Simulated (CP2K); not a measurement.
A run of CP2K 2026.2:

File mgse_vcrelax.inp:

```
&GLOBAL
  PROJECT mgse_vcrelax
  RUN_TYPE CELL_OPT
  PRINT_LEVEL LOW
&END GLOBAL
&FORCE_EVAL
  METHOD QS
  STRESS_TENSOR ANALYTICAL
  &DFT
    BASIS_SET_FILE_NAME BASIS_MOLOPT_UZH
    POTENTIAL_FILE_NAME POTENTIAL_UZH
    &MGRID
      CUTOFF 1400
      REL_CUTOFF 60
      NGRIDS 5
    &END MGRID
    &QS
      METHOD GPW
      EPS_DEFAULT 1.0E-9
      EXTRAPOLATION USE_PREV_P
    &END QS
    &KPOINTS
      SCHEME MONKHORST-PACK 6 6 6
      GAMMA_CENTERED T
    &END KPOINTS
    &SCF
      SCF_GUESS ATOMIC
      EPS_SCF 1.0E-6
      MAX_SCF 100
      ADDED_MOS 10
      CHOLESKY OFF
      EPS_EIGVAL 1.0E-7
      &DIAGONALIZATION ON
        ALGORITHM STANDARD
      &END DIAGONALIZATION
      &MIXING ON
        METHOD BROYDEN_MIXING
        ALPHA 0.4
        BETA 1.5
        NBUFFER 8
      &END MIXING
      &SMEAR ON
        METHOD FERMI_DIRAC
        ELECTRONIC_TEMPERATURE 580.23
      &END SMEAR
    &END SCF
    &XC
      &XC_FUNCTIONAL
        &GGA_X_PBE_SOL
        &END GGA_X_PBE_SOL
        &GGA_C_PBE_SOL
        &END GGA_C_PBE_SOL
      &END XC_FUNCTIONAL
    &END XC
    &PRINT
      &KPOINTS ON
      &END KPOINTS
      &MULLIKEN ON
        &EACH
          CELL_OPT 0
        &END EACH
        ADD_LAST NUMERIC
      &END MULLIKEN
      &MO ON
        ENERGIES T
        OCCUPATION_NUMBERS T
        &EACH
          QS_SCF 0
          CELL_OPT 0
        &END EACH
        ADD_LAST NUMERIC
      &END MO
    &END PRINT
  &END DFT
  &SUBSYS
    &CELL
      ABC 4.1986978108 4.1986978108 4.1986978108
      ALPHA_BETA_GAMMA 59.9999999998 60.0000000003 60.0000000002
      PERIODIC XYZ
    &END CELL
    &COORD
      Se  6.2980467162 3.6361789670 2.5711668052
      Mg  0.0000000000 0.0000000000 0.0000000000
    &END COORD
    &KIND Se
      BASIS_SET DZVP-MOLOPT-PBE-GTH-q6
      POTENTIAL GTH-PBE-q6
    &END KIND
    &KIND Mg
      BASIS_SET DZVP-MOLOPT-PBE-GTH-q10
      POTENTIAL GTH-PBE-q10
    &END KIND
    &PRINT
      &ATOMIC_COORDINATES ON
      &END ATOMIC_COORDINATES
      &CELL ON
      &END CELL
      &SYMMETRY ON
      &END SYMMETRY
    &END PRINT
  &END SUBSYS
  &PRINT
    &FORCES ON
    &END FORCES
    &STRESS_TENSOR ON
    &END STRESS_TENSOR
  &END PRINT
&END FORCE_EVAL
&MOTION
  &CELL_OPT
    OPTIMIZER BFGS
    MAX_ITER 40
    MAX_FORCE [eV*angstrom^-1] 0.05
    RMS_FORCE [eV*angstrom^-1] 0.05
    MAX_DR 1.0E-2
    RMS_DR 1.0E-2
    EXTERNAL_PRESSURE [bar] 0.0
    PRESSURE_TOLERANCE [bar] 300
    KEEP_SPACE_GROUP T
  &END CELL_OPT
  &PRINT
    &TRAJECTORY ON
    &END TRAJECTORY
    &CELL ON
    &END CELL
    &FORCES ON
    &END FORCES
    &STRESS ON
    &END STRESS
    &RESTART OFF
    &END RESTART
    &RESTART_HISTORY OFF
    &END RESTART_HISTORY
  &END PRINT
&END MOTION
```

Potentials or basis: POTENTIAL_UZH Se GTH-PBE-q6, Mg GTH-PBE-q10; DZVP-MOLOPT-PBE-GTH basis.

Launch:

```bash
$ OMP_NUM_THREADS=1 cp2k.psmp -i mgse_vcrelax.inp -o mgse_vcrelax.out
```

Hardware: 1 thread of Arm Neoverse V1, with other jobs on the host.

Task: Estimate the wall time of this run.

Result: It took 65 s on 1 thread of Arm Neoverse V1, on a shared host, peak memory 0.76 GiB. Counts: scf iterations 48, k points 112, basis 22, bands 18, force evaluations 5, ion steps 5.
